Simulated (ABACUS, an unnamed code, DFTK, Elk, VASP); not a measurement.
**Equation of state of NaI under PBE**

Symmetry: Fm-3m, No. 225, cubic system. The conventional cell has a = 6.473 Å, b = 6.473 Å, c = 6.473 Å, α = 90.00°, β = 90.00°, γ = 90.00°. I (site symmetry m-3m) is surrounded by 6 Na at 3.24 Å. Around Na (site symmetry m-3m) lie 6 I at 3.24 Å.

The cell was scaled at fixed shape and fractions and run with VASP, PBE PAW files I, Na_pv, 520 eV; PBE, k mesh 7 × 7 × 7 on the cell of 2 atoms, fermi-dirac occupations of 0.05 eV, no spin polarisation, no spin-orbit coupling. Energies are those that the program minimises, any entropy of the smearing included.

```csv
V (Å³/atom),energy over the lowest row (meV/atom)
31.8650,14.062
32.5430,8.005
33.2210,?
33.8990,1.153
34.5770,0.000
35.2549,0.138
35.9329,1.443
```

Q: Fit the third-order Birch-Murnaghan form, give V0, B0 and B′, and predict the energy left open.

A: With y = (V0/V)^(2/3), E = E0 + (9 V0 B0/16) [(y - 1)³ B′ + (y - 1)² (6 - 4y)]. Least squares through the rows shown give V0 = 34.8351 Å³/atom, E0 = -0.094 meV, B0 = 15.11 GPa (1 eV/Å³ = 160.218 GPa) and B′ = 4.74, with a largest miss of 0.006 meV. At V = 33.2210 the form with these constants gives 3.768 meV; the run gave 3.768 meV an atom. Other set-ups at this level, from all their volumes (Å³/atom, GPa): ABACUS, PseudoDojo NC SR 0.4.1 PBE standard, plane waves: V0 34.805, B0 15.09; the unnamed code, unnamed-code PAW (earlier soft set): V0 34.794, B0 15.15; DFTK, PseudoDojo SR PBE 0.4.1 standard (PBE): V0 34.786, B0 15.25; Elk, all-electron APW+lo, large basis: V0 34.822, B0 15.14.

The runs:

- VASP: on 1 core of an Intel Xeon 6975P-C (Granite Rapids), started by `mpirun -np 1 vasp_std > vasp.out`.
- ABACUS: on 4 cores (one MPI rank each) of an AMD EPYC 7B13 (Zen 3), started by `OMP_NUM_THREADS=1 mpirun -np 4 abacus > log`.
- unnamed code: 8.9 s of wall time on 1 thread of an Intel Xeon at 2.3 GHz.
- DFTK: on 1 thread of an Intel Xeon Platinum 8488C (Sapphire Rapids), started by `julia --threads=1 run.jl`.
- Elk: on 4 threads of an Intel Xeon Platinum 8488C (Sapphire Rapids), started by `OMP_NUM_THREADS=4 elk`.

Each run was timed once on a shared host, so it is rough. Each covers the whole scan over volumes. The unnamed code was a development build.
